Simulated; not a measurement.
Input

```yaml
crystal:
  lattice:
    - [-1.6502, 1.6502, 1.6502]
    - [1.6502, -1.6502, 1.6502]
    - [1.6502, 1.6502, -1.6502]
  atoms:
    - { symbol: Nb, position: [0.0, 0.0, 0.0] }
hamiltonian:
  xc: lda
  pseudopotentials:
    kind: paw
    paw:
      Nb: "pseudopotentials/Nb.paw"
basis:
  ecutwfc: 420
  fft_grid_basis: typed
kpoints:
  mp_grid: { grid: [13, 13, 13], shift: [0, 0, 0] }
magnetization:
  spin_polarized: false
scf:
  occupations: { method: fermi_dirac, width: 0.1 }
relax:
  max_steps: 60
  f_tol: 0.01
  cell: {}
```

Terminal output

```
Warning: the record states the generating functional pbe (its physics header spells it `PBE`), which answers neither for hamiltonian.xc's functional nor for the lda family's — results may be inconsistent (PPs are generated against a specific XC)
Engine: dft, x86_64-unknown-linux-gnu
Pseudopotentials: kind: paw
Pseudopotential: Nb, paw, valence charge 13, recommended cutoff 420 eV (normal) 
Functional definition: SPW92
  exchange = slater_x
  correlation = pw_c
Crystal: 1 atoms, lattice volume = 17.975 Å³
Basis set: ecut = 420 eV, 369 PW (Γ)
Bands: 11, of which v1, the nominal top of the filled ones, is band 7 counted from 1 (6 counted from 0)
Symmetry: 48 space group operations
Space group: Im-3m (ITA 229), of the structure as read, at distance tolerance 2.6e-5 Å
k-points: 84 of 2197
Non-local potential: Nb, projectors of the file, l = 0: 3, l = 1: 2, l = 2: 2, l = 3: 1
PAW form: soft (Blöchl's): semilocal exchange-correlation on the pseudo side does not see the compensation charge
PAW frozen core: Nb, regenerated for the run's functional, and the local potential with it (the file was generated under x = pbe(κ = 0.804, μ = 0.2195149727645171), c = pbe(β = 0.06672455060314922))
PAW one-centre angular grid: Nb, 590 points (default); XC on 64 Gauss nodes
Initial density: superposition of atomic densities (neutral atoms: chi_scale 0, normalization atom), corrected by the library's trained network
Initial wavefunctions: pseudopotential atomic-orbital guess
Functional: x = slater, c = lda
SCF iter   1: F=—  HF=-4442.602727 eV  |F-HF|=—  |Δ(HF+E_count)|=         —  Δρ=6.16e-3  dr2=1.87e-3  ethr=1.77e-3  ⟨swp⟩=5.0  Hψ=5327  notcnv=0
SCF iter   2: F=—  HF=-4442.602385 eV  |F-HF|=—  |Δ(HF+E_count)|=   3.42e-4  Δρ=2.98e-3  dr2=3.71e-4  ethr=1.43e-5  ⟨swp⟩=1.7  Hψ=1741  notcnv=0
SCF iter   3: F=—  HF=-4442.602331 eV  |F-HF|=—  |Δ(HF+E_count)|=   5.37e-5  Δρ=4.71e-4  dr2=2.65e-5  ethr=2.85e-6  ⟨swp⟩=2.1  Hψ=1459  notcnv=0
SCF iter   4: F=—  HF=-4442.602322 eV  |F-HF|=—  |Δ(HF+E_count)|=   8.83e-6  Δρ=1.04e-4  dr2=8.34e-7  ethr=2.04e-7  ⟨swp⟩=2.8  Hψ=1450  notcnv=0
SCF iter   5: F=—  HF=-4442.602322 eV  |F-HF|=—  |Δ(HF+E_count)|=   4.66e-8  Δρ=4.84e-5  dr2=2.03e-7  ethr=6.42e-9  ⟨swp⟩=2.0  Hψ=1475  notcnv=0
SCF iter   6: F=-4442.602322 eV  HF=-4442.602322 eV  |F-HF|=1.31e-8  |Δ(HF+E_count)|=   8.78e-8  Δρ=1.40e-5  dr2=1.67e-8  ethr=7.69e-10  ⟨swp⟩=4.0  Hψ=2658  notcnv=0
SCF 1 converged in 6 iterations: F = -4442.602322 eV  dr2 = 1.67e-8
relax step   1: F+E_penalty+E_count = -4442.60232232 eV  Δ(F+E_penalty+E_count) = +0.000e0 eV  max|allowed force component| = 0.000e0 eV/Å  Δτ_max = 0.0000 Å  P = -8.610 GPa  Ω = 17.975 Å³  (6 SCF iters, dr2 threshold 1.00e-7 eV, accepted)
Crystal: 1 atoms, lattice volume = 15.472 Å³
...
Crystal: 1 atoms, lattice volume = 17.104 Å³
iter 1 solved again at ethr=3.55e-11 eV; its pass at ethr=3.10e-3 eV (dr2=4.62e-9 eV) is discarded
SCF iter   1: F=—  HF=-4442.626779 eV  |F-HF|=—  |Δ(HF+E_count)|=         —  Δρ=6.54e-6  dr2=4.38e-9  ethr=3.55e-11  ⟨swp⟩=3.0  Hψ=6925  notcnv=0
SCF iter   2: F=-4442.626779 eV  HF=-4442.626779 eV  |F-HF|=7.46e-11  |Δ(HF+E_count)|=   1.39e-9  Δρ=2.57e-6  dr2=3.14e-10  ethr=3.37e-11  ⟨swp⟩=3.0  Hψ=2362  notcnv=0
SCF 5 converged in 2 iterations: F = -4442.626779 eV  dr2 = 3.14e-10
relax step   5: F+E_penalty+E_count = -4442.62677923 eV  Δ(F+E_penalty+E_count) = -1.796e-6 eV  max|allowed force component| = 0.000e0 eV/Å  Δτ_max = 0.0000 Å  P = -0.000 GPa  Ω = 17.104 Å³  energy of the carried Pulay correction = +9.097e-5 eV  (2 SCF iters, dr2 threshold 2.41e-8 eV, accepted)
Initial wavefunctions: pseudopotential atomic-orbital guess (no wavefunctions were taken with the density)
iter 1 solved again at ethr=3.84e-8 eV; its pass at ethr=3.10e-3 eV (dr2=4.99e-6 eV) is discarded
SCF iter   1: F=—  HF=-4442.626703 eV  |F-HF|=—  |Δ(HF+E_count)|=         —  Δρ=2.78e-5  dr2=9.29e-9  ethr=3.84e-8  ⟨swp⟩=3.2  Hψ=8104  notcnv=0
SCF iter   2: F=—  HF=-4442.626702 eV  |F-HF|=—  |Δ(HF+E_count)|=   4.23e-7  Δρ=1.38e-5  dr2=2.27e-9  ethr=7.15e-11  ⟨swp⟩=1.7  Hψ=1067  notcnv=0
SCF iter   3: F=-4442.626702 eV  HF=-4442.626702 eV  |F-HF|=9.09e-13  |Δ(HF+E_count)|=   5.26e-9  Δρ=2.14e-7  dr2=2.43e-12  ethr=1.00e-12  ⟨swp⟩=4.9  Hψ=4030  notcnv=0
SCF 6 converged in 3 iterations: F = -4442.626702 eV  dr2 = 2.43e-12
relax step   6: F+E_penalty+E_count = -4442.62670225 eV  Δ(F+E_penalty+E_count) = +7.697e-5 eV  max|allowed force component| = 0.000e0 eV/Å  Δτ_max = 0.0000 Å  P = -0.005 GPa  Ω = 17.104 Å³  stress off target by 4.94e-3 GPa  SCF on the basis re-selected at this cell (its energy is not comparable with the rows above)  (3 SCF iters)
basis re-selected at this cell: Δ(F+E_penalty+E_count) = +7.697e-5 eV, ΔP = -0.005 GPa vs the last step (what re-selecting the basis moved, of the pressure what is left beyond the Pulay correction that the steps carried, after the strain that the cell walked since its last selection, with what the two solves' SCF thresholds leave and, on support functions, any second-order correction that the steps lacked; it is no measure of the basis error at this ecutwfc). This SCF's stress stands 4.94e-3 GPa from its target on what of the cell is left free (relax.cell.stress_tol is 5.00e-2 GPa) and its largest allowed force component is 0.00e0 eV/Å (relax.f_tol is 1.00e-2 eV/Å): within both
SCF converged after 3 iterations
Free energy (F): -4442.626702 eV
Harris-Foulkes:  -4442.626702 eV  (|F-HF|=9.09e-13)
Internal energy: -4442.586208 eV  (E = F + TS)
E sigma→0 (E₀):  -4442.606455 eV
Entropy (-TS):   -0.040495 eV (-40.495 meV/atom)
Fermi energy:    18.621450 eV
--- Per-component energies (eV) ---
  E_band       = -55.809197
  E_kinetic    = 397.598289
  E_local      = -668.460255  (includes V_loc(G=0)·N_el)
  E_nonlocal   = 124.951518
  E_hartree    = 207.608670
  E_xc         = -175.223070
  E_vxc        = -213.672308  (∫ρ·V_xc dr)
  E_paw        = -2965.405333  (= ΣΔE_a)
  E_vpaw       = -111.443750  (= ΣTr[D̂ρ^β])
  E_aug_tail   = 0.000006  (compensation charges beyond the density's cutoff)
  E_ewald      = -1364.081728
  E_core_change = 0.425694  (= ΣΔE_core)
  E_smearing   = -0.040495  (= −TS)
  E_closure    = 0.000000  (closes the sum)
  Σ components = -4442.626702   (vs F -4442.626702, Δ=0.00e0)
--- Forces (eV/Å), atoms counted from 1 ---
  atom   1  Nb    -0.00000000     0.00000000    -0.00000000
  max |Σ_I F_I| component: 7.19e-32 eV/Å
--- Stress (GPa, compression-positive) ---
       -0.004940      -0.000000      -0.000000
        0.000000      -0.004940       0.000000
       -0.000000       0.000000      -0.004940
  P = ⅓ Tr σ = -0.0049 GPa (-0.049 kbar)
--- Relaxed structure (5 steps of the walk, 4 accepted, 1 SCFs on fresh bases) ---
  F+E_penalty+E_count = -4442.62670225 eV   max|allowed force component| = 0.000e0 eV/Å   (the final SCF, on the basis selected at the relaxed cell)
  cell:  # Å, volume = 17.1043 Å³
    - [-1.623110313446315, 1.623110313446315, 1.623110313446315]
    - [1.623110313446315, -1.623110313446315, 1.623110313446315]
    - [1.623110313446315, 1.623110313446315, -1.623110313446315]
  atoms:
    - { symbol: Nb, position: [0.0, 0.0, 0.0] }
```

Timing: the run behind this took 8.6 s (wall time) on one thread (processor not recorded). The program was a development build.
